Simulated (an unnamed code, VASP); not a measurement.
# Cross-check of Ga4Ni3 between VASP and the unnamed code

Aim: how closely do two programs agree when they are given the same cell, functional and k mesh? Other levels of theory on this material are compared in a session of their own.

Main program and level: unnamed code; plane waves, with VASP 6.6.1 beside it; single point at PBEsol.

The database entry behind the starting cell differs from later determinations by our own check (about 0.2 % long), so it need not match the best structure at ambient conditions.

## Step 1: The structure

The cell holds 7 atoms: 4 Ga and 3 Ni. Its edges and angles: a = 2.886 Å, b = 2.886 Å, c = 13.658 Å, α = 90.0°, β = 90.0°, γ = 90.0°. It derives from GaNi. The (1 0 0) slab of GaNi, cut from the database cell (so at first; earlier steps may have moved the atoms). Vacuum lies along c.

## Step 2: VASP: single point, PBEsol

A single point gives forces, pressure and levels at one fixed geometry, so differences don't come from the geometry; what else differs is listed under the comparison.

Lines of VASP's logs that name or quote its potential files are left out.

INCAR

```
SYSTEM = Ga4Ni3
PREC = Normal
ENCUT = 450
EDIFF = 1E-06
NELM = 120
ISMEAR = 0
SIGMA = 0.05
LREAL = .FALSE.
ALGO = Normal
GGA = PS
NBANDS = 65
ISPIN = 2
MAGMOM = 0 0 0 0 1 1 1
LMAXMIX = 4
LORBIT = 11
LWAVE = .FALSE.
LCHARG = .FALSE.
KPAR = 4
IDIPOL = 3
LDIPOL = .TRUE.
DIPOL = 0.5 0.5 0.5
LVHAR = .TRUE.
LVACPOTAV = .TRUE.
```

POSCAR

```
Ga4Ni3
1.0
    2.8860000000      0.0000000000      0.0000000000
    0.0000000000      2.8860000000      0.0000000000
    0.0000000000      0.0000000000     13.6579999700
Ga Ni
4 3
Direct
    0.0000000000      0.0000000000      0.1830429057
    0.0000000000      0.0000000000      0.3943476294
    0.0000000000      0.0000000000      0.6056523706
    0.0000000000      0.0000000000      0.8169570943
    0.5000000000      0.5000000000      0.2886952762
    0.5000000000      0.5000000000      0.5000000000
    0.5000000000      0.5000000000      0.7113047238
```

KPOINTS

```
Automatic mesh
0
Gamma
9 9 1
0 0 0
```

Potentials, in the order of the species: Ga_d and Ni_pv (PBE family, release 64).

The run is started by

```console
$ mpirun -np 4 vasp_std
```

Numbers of over 12 decimals in the logs are rounded to 6 here.

The log of the run:

```text
[banner, memory and clock lines left out]
running    4 mpi-ranks, on    1 nodes
 distrk:  each k-point on    1 cores,    4 groups
 distr:  one band on    1 cores,    1 groups

 POSCAR found type information on POSCAR GaNi
 POSCAR found :  2 types and       7 ions
|                                                                             |
|               ----> ADVICE to this user running VASP <----                  |
|                                                                             |
|     You enforced a specific xc type in the INCAR file but a different       |
|     [... a line on the potential file left out ...]
|     I HOPE YOU KNOW WHAT YOU ARE DOING!                                     |
|                                                                             |

 LDA part: xc-table for (Slater+PW92), standard interpolation
 POSCAR, INCAR and KPOINTS ok, starting setup
 FFT: planning ... GRIDC
 FFT: planning ... GRID_SOFT
 FFT: planning ... GRID
 WAVECAR not read
 entering main loop
       N       E                     dE             d eps       ncg     rms          rms(c)
DAV:   1     0.123770968727E+04    0.12377E+04   -0.47852E+04  4749   0.264E+03
DAV:   2     0.156808918803E+03   -0.10809E+04   -0.10322E+04  3900   0.808E+02
DAV:   3    -0.254604512060E+02   -0.18227E+03   -0.17466E+03  4234   0.255E+02
DAV:   4    -0.359730986583E+02   -0.10513E+02   -0.10366E+02  4731   0.647E+01
DAV:   5    -0.362444675139E+02   -0.27137E+00   -0.27106E+00  4958   0.111E+01    0.195E+01
DAV:   6    -0.408451108243E+02   -0.46006E+01   -0.50855E+01  4300   0.629E+01    0.318E+01
DAV:   7    -0.333180625054E+02    0.75270E+01   -0.14299E+01  4572   0.428E+01    0.767E+00
DAV:   8    -0.331946855875E+02    0.12338E+00   -0.36755E+00  5244   0.213E+01    0.671E+00
DAV:   9    -0.330613247464E+02    0.13336E+00   -0.16341E+00  4564   0.134E+01    0.358E+00
DAV:  10    -0.330368970219E+02    0.24428E-01   -0.58327E-01  4535   0.725E+00    0.153E+00
DAV:  11    -0.330573220597E+02   -0.20425E-01   -0.10363E-01  4622   0.301E+00    0.972E-01
DAV:  12    -0.330941095839E+02   -0.36788E-01   -0.29095E-02  4527   0.131E+00    0.552E-01
DAV:  13    -0.330999703299E+02   -0.58607E-02   -0.84707E-03  4925   0.102E+00    0.198E-01
DAV:  14    -0.331007432265E+02   -0.77290E-03   -0.18535E-03  4718   0.261E-01    0.136E-01
DAV:  15    -0.331009577362E+02   -0.21451E-03   -0.71125E-04  4492   0.190E-01    0.483E-02
DAV:  16    -0.331009953470E+02   -0.37611E-04   -0.66692E-05  4508   0.591E-02    0.354E-02
DAV:  17    -0.331010142479E+02   -0.18901E-04   -0.25654E-05  4232   0.468E-02    0.157E-02
DAV:  18    -0.331010268599E+02   -0.12612E-04   -0.59355E-06  3752   0.169E-02    0.107E-02
DAV:  19    -0.331010423766E+02   -0.15517E-04   -0.11871E-05  3122   0.133E-02    0.504E-03
DAV:  20    -0.331010476463E+02   -0.52698E-05   -0.62356E-06  3125   0.711E-03    0.337E-03
DAV:  21    -0.331010482510E+02   -0.60461E-06   -0.76436E-07  2764   0.492E-03
|                                                                             |
|           W    W    AA    RRRRR   N    N  II  N    N   GGGG   !!!           |
|           W    W   A  A   R    R  NN   N  II  NN   N  G    G  !!!           |
|           W    W  A    A  R    R  N N  N  II  N N  N  G       !!!           |
|           W WW W  AAAAAA  RRRRR   N  N N  II  N  N N  G  GGG   !            |
|           WW  WW  A    A  R   R   N   NN  II  N   NN  G    G                |
|           W    W  A    A  R    R  N    N  II  N    N   GGGG   !!!           |
|                                                                             |
|     The minimum charge density times volume of the cell along the axis      |
|     of the dipole correction is larger 1E-1, which could mean that your     |
|     workfunction is not accurate as there is no field free region in        |
|     your cell. Please consider either increasing the size of your cell      |
|     along the dipole correction (vacuum dimension) or perhaps               |
|     increasing the precision of your calculation.                           |
|                                                                             |

|                                                                             |
|           W    W    AA    RRRRR   N    N  II  N    N   GGGG   !!!           |
|           W    W   A  A   R    R  NN   N  II  NN   N  G    G  !!!           |
|           W    W  A    A  R    R  N N  N  II  N N  N  G       !!!           |
|           W WW W  AAAAAA  RRRRR   N  N N  II  N  N N  G  GGG   !            |
|           WW  WW  A    A  R   R   N   NN  II  N   NN  G    G                |
|           W    W  A    A  R    R  N    N  II  N    N   GGGG   !!!           |
|                                                                             |
|     Did not find any points to average over, which means that no vacuum     |
|     field-free region was found. Please increase the size of  your cell     |
|     in the dimension of the dipole correction to obtain accurate            |
|     workfunction values.                                                    |
|                                                                             |

   1 F= -.33101048E+02 E0= -.33098530E+02  d E =-.503573E-02  mag=     0.0000
|                                                                             |
|           W    W    AA    RRRRR   N    N  II  N    N   GGGG   !!!           |
|           W    W   A  A   R    R  NN   N  II  NN   N  G    G  !!!           |
|           W    W  A    A  R    R  N N  N  II  N N  N  G       !!!           |
|           W WW W  AAAAAA  RRRRR   N  N N  II  N  N N  G  GGG   !            |
|           WW  WW  A    A  R   R   N   NN  II  N   NN  G    G                |
|           W    W  A    A  R    R  N    N  II  N    N   GGGG   !!!           |
|                                                                             |
|     The minimum charge density times volume of the cell along the axis      |
|     of the dipole correction is larger 1E-1, which could mean that your     |
|     workfunction is not accurate as there is no field free region in        |
|     your cell. Please consider either increasing the size of your cell      |
|     along the dipole correction (vacuum dimension) or perhaps               |
|     increasing the precision of your calculation.                           |
|                                                                             |

|                                                                             |
|           W    W    AA    RRRRR   N    N  II  N    N   GGGG   !!!           |
|           W    W   A  A   R    R  NN   N  II  NN   N  G    G  !!!           |
|           W    W  A    A  R    R  N N  N  II  N N  N  G       !!!           |
|           W WW W  AAAAAA  RRRRR   N  N N  II  N  N N  G  GGG   !            |
|           WW  WW  A    A  R   R   N   NN  II  N   NN  G    G                |
|           W    W  A    A  R    R  N    N  II  N    N   GGGG   !!!           |
|                                                                             |
|     Did not find any points to average over, which means that no vacuum     |
|     field-free region was found. Please increase the size of  your cell     |
|     in the dimension of the dipole correction to obtain accurate            |
|     workfunction values.                                                    |
|                                                                             |
```

OUTCAR, selected parts (step 2):

```text
ion  position               nearest neighbor table
   1  0.000  0.000  0.183-   5 2.50   5 2.50   5 2.50   5 2.50   2 2.89
   2  0.000  0.000  0.394-   5 2.50   5 2.50   5 2.50   5 2.50   6 2.50   6 2.50   6 2.50   6 2.50
                             1 2.89   3 2.89
   3  0.000  0.000  0.606-   7 2.50   7 2.50   7 2.50   7 2.50   6 2.50   6 2.50   6 2.50   6 2.50
                             4 2.89   2 2.89
   4  0.000  0.000  0.817-   7 2.50   7 2.50   7 2.50   7 2.50   3 2.89
   5  0.500  0.500  0.289-   2 2.50   2 2.50   2 2.50   2 2.50   1 2.50   1 2.50   1 2.50   1 2.50

  LATTYP: Found a simple tetragonal cell.
 ALAT       =     2.8860000000
 C/A-ratio  =     4.7325017221

 Subroutine GETGRP returns: Found 16 space group operations
 (whereof 16 operations were pure point group operations)

The static configuration has the point symmetry D_4h.

 Found     15 irreducible k-points:

   k-points           NKPTS =     15   k-points in BZ     NKDIM =     15   number of bands    NBANDS=     65

   dimension x,y,z NGX =    16 NGY =   16 NGZ =   72
   dimension x,y,z NGXF=    32 NGYF=   32 NGZF=  144

   ENCUT  =  450.0 eV  33.07 Ry    5.75 a.u.   4.99  4.99 23.62*2*pi/ulx,y,z

   NELECT =     100.0000    total number of electrons

 k-points in reciprocal lattice and weights: Automatic mesh
   0.00000000  0.00000000  0.00000000       0.012
   0.11111111  0.00000000  0.00000000       0.049
   0.22222222  0.00000000  0.00000000       0.049
   0.33333333  0.00000000  0.00000000       0.049
   0.44444444  0.00000000  0.00000000       0.049
   0.11111111  0.11111111  0.00000000       0.049
   0.22222222  0.11111111  0.00000000       0.099
   0.33333333  0.11111111  0.00000000       0.099
   0.44444444  0.11111111  0.00000000       0.099
[...]
0.44444444  0.33333333  0.00000000       0.099
   0.44444444  0.44444444  0.00000000       0.049

 dipolmoment           0.000000      0.000000      0.000000 electrons x Angstroem

 average (electrostatic) potential at core
       1 -64.6497       2 -64.7787       3 -64.7787       4 -64.6497       5 -81.4484
       6 -81.4626       7 -81.4484

 E-fermi :   5.5464

 spin component 1
 k-point     1 :       0.0000    0.0000    0.0000
  band No.  band energies     occupation
    ...
     46       4.1070      1.00000
     47       4.1093      1.00000
     48       4.1101      1.00000
     49       4.6370      1.00000
     50       5.1967      1.00000
     51       5.8684      0.00000
     52       8.9284      0.00000
     53      10.8322      0.00000
     54      10.8322      0.00000
     55      11.4589      0.00000
    ...

 k-point     2 :       0.1111    0.0000    0.0000
  band No.  band energies     occupation
    ...
     46       4.0036      1.00000
     47       4.0525      1.00000
     48       4.0541      1.00000
     49       4.6761      1.00000
     50       5.3250      1.00000
     51       6.1169      0.00000
     52       9.1286      0.00000
     53       9.2199      0.00000
     54      10.1992      0.00000
     55      11.1909      0.00000
    ...

 k-point     3 :       0.2222    0.0000    0.0000
  band No.  band energies     occupation
    ...
     45       3.8095      1.00000
     46       3.8223      1.00000
     47       3.9286      1.00000
     48       4.0238      1.00000
     49       4.7526      1.00000
     50       5.6588      0.00074
     51       6.5982      0.00000
     52       6.7456      0.00000
     53       7.4089      0.00000
     54       8.8338      0.00000
    ...

 k-point     4 :       0.3333    0.0000    0.0000
  band No.  band energies     occupation
    ...
     47       3.8824      1.00000
     48       4.0368      1.00000
     49       4.8182      1.00000
     50       5.2648      1.00000
     51       5.5172      0.79575
     52       5.9195      0.00000
     53       5.9201      0.00000
     54       8.1789      0.00000
     55       8.4072      0.00000
     56      10.5288      0.00000
    ...

 k-point     5 :       0.4444    0.0000    0.0000
  band No.  band energies     occupation
    ...
     49       4.7930      1.00000
     50       4.8884      1.00000
     51       4.9056      1.00000
     52       5.0992      1.00000
     53       5.3852      1.00000
     54       8.1675      0.00000
     55       8.8264      0.00000
     56       9.7434      0.00000
     57      11.1611      0.00000
     58      11.9839      0.00000
    ...

 k-point     6 :       0.1111    0.1111    0.0000
  band No.  band energies     occupation
    ...
     46       3.8996      1.00000
     47       3.9527      1.00000
     48       3.9848      1.00000
     49       4.7179      1.00000
     50       5.4712      0.98327
     51       6.3728      0.00000
     52       9.3257      0.00000
     53       9.5195      0.00000
     54       9.5533      0.00000
     55      10.3341      0.00000
    ...

  Total       -2.3786157     -2.3786157     -1.5046559      0.0000000      0.0000000      0.0000000
  in kB      -33.5007935    -33.5007935    -21.1918077      0.0000000      0.0000000      0.0000000
  external PRESSURE =     -29.3977982 kB  Pullay stress =       0.0000000 kB

  energy-cutoff  :      450.00
  volume of cell :      113.76
      direct lattice vectors                 reciprocal lattice vectors
     2.886000000  0.000000000  0.000000000     0.346500347  0.000000000  0.000000000
     0.000000000  2.886000000  0.000000000     0.000000000  0.346500347  0.000000000
     0.000000000  0.000000000 13.657999970     0.000000000  0.000000000  0.073217162

 POSITION                                       TOTAL-FORCE (eV/Angst)
 -----------------------------------------------------------------------------------
      0.00000      0.00000      2.50000         0.000000      0.000000     -0.048262
      0.00000      0.00000      5.38600         0.000000      0.000000     -0.076077
      0.00000      0.00000      8.27200        -0.000000      0.000000      0.076077
      0.00000      0.00000     11.15800        -0.000000      0.000000      0.048262
      1.44300      1.44300      3.94300        -0.000000     -0.000000      0.120230
      1.44300      1.44300      6.82900         0.000000      0.000000      0.000000
      1.44300      1.44300      9.71500         0.000000      0.000000     -0.120230
 -----------------------------------------------------------------------------------
    total drift:                                0.000000      0.000000      0.000000

  FREE ENERGIE OF THE ION-ELECTRON SYSTEM (eV)
  ---------------------------------------------------
  free  energy   TOTEN  =       -33.1010482510 eV

  energy  without entropy=      -33.0960125249  energy(sigma->0) =      -33.09853039

 total charge
# of ion       s       p       d       tot
------------------------------------------
    1        0.935   0.676   9.979  11.589
    2        0.845   0.869  10.041  11.754
    3        0.845   0.869  10.041  11.754
    4        0.935   0.676   9.979  11.589
    5        0.287   6.213   8.104  14.605
    6        0.278   6.219   8.112  14.609
    7        0.287   6.213   8.104  14.605
--------------------------------------------------
tot          4.411  21.736  64.359  90.506

 magnetization (x)
# of ion       s       p       d       tot
------------------------------------------
    1        0.000   0.000  -0.000   0.000
    2        0.000  -0.000  -0.000  -0.000
    3        0.000  -0.000  -0.000  -0.000
    4        0.000   0.000  -0.000   0.000
    5        0.000   0.000   0.000   0.000
    6       -0.000  -0.000  -0.000  -0.000
    7        0.000   0.000   0.000   0.000
--------------------------------------------------
tot          0.000   0.000   0.000   0.000

[... 6 further parts left out ...]
```

(Continued in part 2 of 2.)

[Lines on the potential files, build, host, timing and source positions are cut from VASP's logs without a mark.]

[Logs are printed without paths, hosts, clocks, repeated set-up lines and the standing remarks that a program may print on its own settings, such as how far it seeks lower states.]

[Hosts, paths, dates, database ids (printed as entryN), source tags and the programs' standing remarks are cut or masked in the printed files.]
